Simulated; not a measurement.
The system is TlBr.

```
CELL_PARAMETERS angstrom
3.98000 0.00000 0.00000
0.00000 3.98000 0.00000
0.00000 0.00000 3.98000
ATOMIC_POSITIONS crystal
Tl 0.00000 0.00000 0.00000
Br 0.50000 0.50000 0.50000
```

| Property | Result |
| --- | --- |
| Program | unnamed code |
| Task | relaxation of cell and atoms |
| Functional | revPBE |
| Dispersion | D4 |
| Potentials or basis | all-electron LAPW, scalar-relativistic |
| Basis error allowed | 0.001 eV/atom |
| k mesh | 7 × 7 × 7 |
| Occupations | fermi-dirac, width 0.05 eV |
| Spin | no spin polarisation |

At the start: volume 31.52 Å³/atom.

Where does the relaxation end?

Over 5 steps the energy falls by 122.3 meV/atom and the volume is 35.46 Å³/atom (+12.5 %); space group Pm-3m (No. 221, to 0.05 Å).

Step by step:
```tsv
step	energy change (eV)	largest force (eV/Å)	volume (Å³)
1	0.0000	0.0000	63.04
2	-0.2445	0.0000	71.05
3	-0.2446	0.0000	70.95
4	-0.2446	0.0000	70.92
5	-0.2446	0.0000	70.92
```

Final structure:
```yaml
crystal:
  lattice:
    - [4.13935, 0.00000, 0.00000]
    - [0.00000, 4.13935, 0.00000]
    - [0.00000, 0.00000, 4.13935]
  atoms:
    - { symbol: Tl, position: [0.00000, 0.00000, 0.00000] }
    - { symbol: Br, position: [0.50000, 0.50000, 0.50000] }
```

Cost: the revPBE+D4 cell relaxation behind this (2 atoms in its input) took 31 s (wall time) on one thread of Intel Xeon Platinum 8175M (Skylake/Cascade Lake), with a peak memory of 0.31 GiB. Launch command: `dft run input.yaml --threads 1 --pin off --max-ram 3072MiB --backend cpu --events-out ev --progress --plain --runs-dir out`. The host was shared, and the program was a development build.
